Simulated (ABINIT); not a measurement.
# Nb: equation of state with LDA

Crystal: Nb.

```
Nb
1.0
    -1.66395    1.66395    1.66395
     1.66395   -1.66395    1.66395
     1.66395    1.66395   -1.66395
Nb
1
Direct
  0.00000 0.00000 0.00000
```

```json
{"Program": "ABINIT 10.8.3 (patched build)", "Task": "equation of state", "Functional": "LDA", "Potentials or basis": "PseudoDojo NC SR LDA v0.4 stringent", "Cutoff": "1116 eV", "k mesh": "11 × 11 × 11", "Occupations": "fermi-dirac, width 0.05 eV", "Spin": "no spin polarisation"}
```

The equilibrium volume is 17.21 Å³/atom (rough: see the caveat) and the bulk modulus is 187 GPa (rough).

Energy against volume, from the lowest point:
```csv
volume (Å³/atom),energy (meV/atom)
17.322,0.00
17.691,7.16
18.060,22.45
18.428,45.22
18.797,74.83
19.165,110.66
19.534,152.14
```

Run time: 71 s on 1 thread of Intel(R) Xeon(R) 6975P-C (Granite Rapids), on a shared host, peak memory 0.1 GiB.

Caveat: pressures at fixed basis lie under the slope of the energies; the minimum lies near or beyond the end of the volumes run.
